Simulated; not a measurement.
# Rb$_{2}$NaYF$_{6}$ (Fm-3m), zone-centre modes

All numbers below come from DFT PBE, scalar-relativistic, plane waves, PAW. The runs took a 420 eV cutoff, a Γ-centred 6×6×6 mesh and Gaussian smearing (0.05 eV). No spin polarisation.

Reference structure (relaxed at this level; it needn't be the usual structure):

```
Rb Na Y F
1.0
     0.00000    4.50238    4.50238
     4.50238    0.00000    4.50238
     4.50238    4.50238    0.00000
Rb Na Y F
2 1 1 6
Direct
  0.25000 0.25000 0.25000
  0.75000 0.75000 0.75000
  0.50000 0.50000 0.50000
  0.00000 0.00000 0.00000
  0.75820 0.24180 0.24180
  0.24180 0.75820 0.24180
  0.24180 0.75820 0.75820
  0.75820 0.24180 0.75820
  0.24180 0.24180 0.75820
  0.75820 0.75820 0.24180
```

Harmonic modes by finite displacements of 0.02 Å, without the LO–TO term.

At this geometry, is the structure stable against these modes?

No: 3 modes are unstable, the strongest at 49i cm⁻¹.

List the wavenumbers in cm⁻¹.

49i, 49i, 49i, 0, 0, 0, 56, 56, 56, 57, 57, 57, 96, 96, 96, 172, 172, 172, 197, 197, 197, 210, 210, 210, 366, 366, 393, 393, 393, 473.

Cost: 1 run of about 3.1 core-minutes, on Arm Neoverse V1 (shared hosts).